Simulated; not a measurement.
**S2O5F2 — 17O nuclear quadrupole resonance**

Cell: a Materials Project structure (computed, not necessarily an observed phase).

Space group P-42_1c (No. 114); a = 7.4942, c = 9.2495 Å.

```csv
site,Wyckoff,site symmetry,x,y,z
S,8e,1,0.5784,0.1739,0.6358
O9,8e,1,0.5249,0.7908,0.5124
O10,8e,1,0.3858,0.7046,0.7470
O17,4d,2..,0.5000,0.0000,0.2183
F,8e,1,0.5934,0.2576,0.0846
```

One atom of each set is listed.

All values are calculated (DFT, r2SCAN, plane waves and PAW, scalar-relativistic, 500 eV cutoff, Γ-centred 3×3×3 k-points, Fermi–Dirac smearing 0.02 eV), not measured.

17O: I = 5/2, Q = -25.58 mb (year-2017 value). Static lattice, zero field.

**Question.** Predict the zero-field 17O lines of each site.

**Answer.** For I = 5/2 and η = 0 the lines are 3|C_Q|/20 and twice that; η pulls their ratio below 2.

```tsv
site	atoms	V_zz (10²¹ V/m²)	C_Q (MHz)	η	line frequencies (MHz)
O9	8	11.48	-7.10	0.12	1.08, 2.12
O10	8	11.36	-7.03	0.18	1.09, 2.09
O17	4	17.68	-10.9	0.65	2.27, 3.06
```

At O9 and O10 V_zz points along its bond to S (within 1°) in each case. At O17 V_zz runs parallel to the line that joins its two neighbours (within 1°).

The largest force is 0.6 eV/Å, so the atoms aren't at the calculated equilibrium and relaxing them would move these values.

Hardware: 1 thread of Arm Neoverse V2 (aarch64; 8 cores open to the job, memory cap 2.5 GiB, no GPU), a shared host with a load of 0.7 a core. Wall time 2.6 min, CPU time 2.6 min, peak memory 1.8 GiB.
